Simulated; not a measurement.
Level of theory: DFT PBE, scalar-relativistic, plane waves, PAW. All cells share a 420 eV cutoff and Γ-centred k meshes spaced at most about 0.3 Å⁻¹ (2π included). No spin polarisation.

These are static total energies at zero pressure.

Two forms of PbBrF were relaxed alike.

1. Space group P4/nmm (No. 129), tetragonal, a = 4.157 Å, c = 8.397 Å. Pb is surrounded by 4 F at 2.57 Å and 4 Br at 3.22 Å; around Br lie 4 Pb at 3.22 Å and 4 F at 3.51 Å; F is surrounded by 4 Pb at 2.57 Å, 4 F at 2.94 Å and 4 Br at 3.51 Å.

2. Space group P-6m2 (No. 187), hexagonal, a = 4.280 Å, c = 4.560 Å. Pb is surrounded by 3 F at 2.47 Å and 6 Br at 3.36 Å; Br is surrounded by 6 F at 3.36 Å and 6 Pb at 3.36 Å; around F lie 3 Pb at 2.47 Å and 6 Br at 3.36 Å.

Question: Which would you expect to be lower, and how large is the difference?

Answer: Cell 1 is lower, by 63 meV/atom. Cell 1 has space group P4/nmm (No. 129), 24.2 Å³/atom and a gap of 2.68 eV on its mesh; cell 2 has space group P-6m2 (No. 187), 24.1 Å³/atom and a gap of 2.82 eV. Counting Br or F atoms around Pb (for each partner element, those within 1.25 times its shortest distance or 1.15 times the sum of covalent radii, where it is the nearest in units of that sum or under 1.3; the shortest distance is added where it is long for a bond), cell 1 has Pb 8 from 2.6 Å and cell 2 has Pb 9 from 2.5 Å. Origin: cell 1, reached from a cell as deposited in COD, among other starts; cell 2, invented.

Weakly bound directions are ill-defined at this level, which has no dispersion term (P4/nmm), and this can change margins and order among such cells. These runs have no spin–orbit coupling, which can matter for Pb. Kohn–Sham gaps at this level usually fall short of measured ones. The missing spin–orbit coupling can work the other way here. Cells relaxed within their symmetry can be saddle points.
